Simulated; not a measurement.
# A series in volume scale on TiPd3

Free energy against uniform scaling of the volume at fixed shape and fractions; periodic cell, basis, potentials, k mesh and filling as listed. The results are calculated, by an electronic-structure code.

The cell before it is scaled or strained (space group Pm-3m, No. 221):
```
CELL_PARAMETERS angstrom
3.82000 0.00000 0.00000
0.00000 3.82000 0.00000
0.00000 0.00000 3.82000
ATOMIC_POSITIONS crystal
Ti 0.00000 0.00000 0.00000
Pd 0.00000 0.50000 0.50000
Pd 0.50000 0.00000 0.50000
Pd 0.50000 0.50000 0.00000
```

Settings of every row: functional PBE; dispersion none; potentials PAW; wave cutoff 500 eV; density cutoff 2000 eV; k mesh 6x6x6; k shift 0x0x0; occupations cold; smearing width 0.05 eV; spin none.

Limits: coarse k mesh, up to 40 meV an atom off.

| row | volume scale | V (Å³/atom) | pressure (GPa) | energy above lowest point (meV/atom) |
| --- | --- | --- | --- | --- |
| 1 | 0.88 | 12.263 | 63.15 | 456.4 |
| 2 | 0.92 | 12.821 | 44.53 | 270.3 |
| 3 | 0.96 | 13.378 | 29.68 | 142.2 |
| 4 | 1 | 13.936 | 17.84 | 60.2 |
| 5 | 1.04 | 14.493 | 8.34 | 15.3 |
| 6 | 1.08 | 15.051 | ? | ? |
| 7 | 1.12 | 15.608 | -5.33 | 8.4 |

Question: what pressure should row 6 give?

Worked fit of pressure. Take u = (V_r/V)^(2/3) − 1 with V_r = 13.657 Å³ an atom, which is twice the finite (Eulerian) strain; such expansions in the strain, on which the Birch-Murnaghan equation of state is built, carry the rest volume and the bulk modulus. The shown rows have u = 0.07442, 0.04301, 0.01386, -0.01339, -0.03883, -0.08517. Least squares give pressure = 23.428 + 434.85 × u + 1241.6 × u² + 1179 × u³ GPa; a parabola predicts inner rows, each left out in turn, worse (root mean square 0.19 against 0.023 GPa). The rows lie off it by 0.00, 0.01, -0.02, 0.01, -0.01, 0.00. The pressure vanishes at u = -0.0653, or V = 15.11 Å³ an atom, and there the bulk modulus at fixed shape and fractions is B = −V dP/dV = (2/3)(1 + u) dP/du = 179 GPa. The withheld row has u = -0.06274, so the fit gives 23.428 + 434.85 × (-0.06274) + 1241.6 × (-0.06274)² + 1179 × (-0.06274)³ = 0.74 GPa.

The calculation gave 0.74 GPa. The fit meets it to the printed digit.

The other values of row 6: energy above lowest point 0 meV/atom.

Run times: 7 timed runs behind this (inputs of 4 atoms) needed 2.1 to 2.3 s of wall time each (median 2.2 s), on one thread (processor not recorded). The program was a development build.
